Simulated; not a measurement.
SmB2: single point with PBE

The system is SmB2.

```xyz
3
Lattice="3.3341 0.0000 0.0000 -1.6671 2.8875 0.0000 0.0000 0.0000 4.0308" Properties=species:S:1:pos:R:3 pbc="T T T"
Sm   -0.0152    0.0135   -0.0295
B     1.6397    0.9431    2.0265
B    -0.0283    1.8943    2.0308
```

The cell comes from a database or a generator and needn't be the stable form of this composition.

The cell isn't the ideal one: atoms moved at random, drawn with an rms of 0.05 Å.

```json
{
 "Program": "unnamed code",
 "Task": "single point",
 "Functional": "PBE",
 "Potentials or basis": "built-in PAW",
 "Cutoff": "420 eV (not typed: the program's choice for these potentials)",
 "k mesh": "9 × 9 × 7",
 "Occupations": "fermi-dirac, width 0.05 eV",
 "Spin": "collinear spin, ferromagnetic start",
 "Starting moments": "[5.0, 0.0, 0.0] μB"
}
```

```
Pressure               : -2.7 GPa
Band gap on the k mesh : none (metal or under the smearing width)
Net moment             : 5.77 μB per cell
Absolute moment        : 5.92 μB per cell
Site moments           : Sm +5.36; B -0.02 μB
```

Stress tensor (GPa, compression positive):
```
-6.15 -0.04 -0.06
-0.04 -5.49 -0.19
-0.06 -0.19  3.57
```

Levels at points of the mesh, in eV from the Fermi level:
Spin up:
```csv
k point,band 12,band 13,band 14,band 15,band 16,band 17
"(0.00, 0.00, 0.00)",-0.47,-0.26,-0.26,-0.22,0.48,4.94
```
Spin down:
| k point | band 4 | band 5 | band 6 | band 7 | band 8 | band 9 | band 10 | band 11 | band 12 | band 13 |
| --- | --- | --- | --- | --- | --- | --- | --- | --- | --- | --- |
| (0.00, 0.00, 0.00) | -16.36 | -10.24 | -0.78 | -0.56 | -0.46 | 0.22 | 2.36 | 3.29 | 3.31 | 3.34 |

It took 77 s on 2 threads of Intel(R) Xeon(R) Processor @ 2.70GHz (shared host), peak memory 0.66 GiB.

Caveat: the magnetic or orbital state may not be the lowest; spin-orbit coupling is left out, which moves the levels of the heavy elements; without U or exact exchange the f levels are misplaced, which can close gaps and shift moments and volumes. The state reached can hang on the start; a lower one may exist.
